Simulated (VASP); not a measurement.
Crystal: ZrO2.

```xyz
12
Lattice="5.2600 0.0000 0.0000 0.0000 5.0680 0.0000 0.0000 0.0000 5.0770" Properties=species:S:1:pos:R:3 pbc="T T T"
Zr    2.7878    3.7148    1.2692
Zr    2.4722    1.3532    3.8077
Zr    0.1578    1.3532    1.2692
Zr    5.1022    3.7148    3.8077
O     3.8345    2.3465    2.5385
O     1.4255    2.7215    0.0000
O     1.2045    2.7215    2.5385
O     4.0555    2.3465    0.0000
O     4.5289    4.7234    2.0003
O     0.7311    0.3446    4.5388
O     1.8989    0.3446    2.0003
O     3.3611    4.7234    4.5388
```

Measurements of this composition are mostly on another form, of space group No. 14.

Base run:

| Property | Result |
| --- | --- |
| Program | VASP 6.6.1 |
| Functional | PBE |
| Potentials or basis | VASP PAW PBE potentials, release 64 (Zr_sv, O) |
| Cutoff | 520 eV |
| k mesh | 4 × 4 × 4 |
| Occupations | fermi-dirac, width 0.05 eV |
| Spin | no spin polarisation |
| Hubbard terms | Zr d U = 2 eV |

Its results: band gap on the k mesh 4.22 eV, indirect (least direct gap 4.34 eV); pressure 11.3 GPa; largest force 0.242 eV/Å.

Question: The run is repeated on the same cell with these changes: hubbard terms from Zr d U = 2 eV to Zr d U = 3 eV. What comes out?

Answer: Band gap on the k mesh 4.39 eV, indirect (least direct gap 4.52 eV); pressure 13.7 GPa; largest force 0.314 eV/Å.

A k mesh can miss the band edges.

Not every run made on this cell is shown here.

Of two timed runs behind this (PBE+U single point; inputs of 12 atoms), the shorter took 3.2 min of wall time and the longer 3.3 min, on one MPI rank of Intel Xeon 6975P-C (Granite Rapids). Launch command: `mpirun -np 1 vasp_std > vasp.out`. The hosts were shared with other jobs.
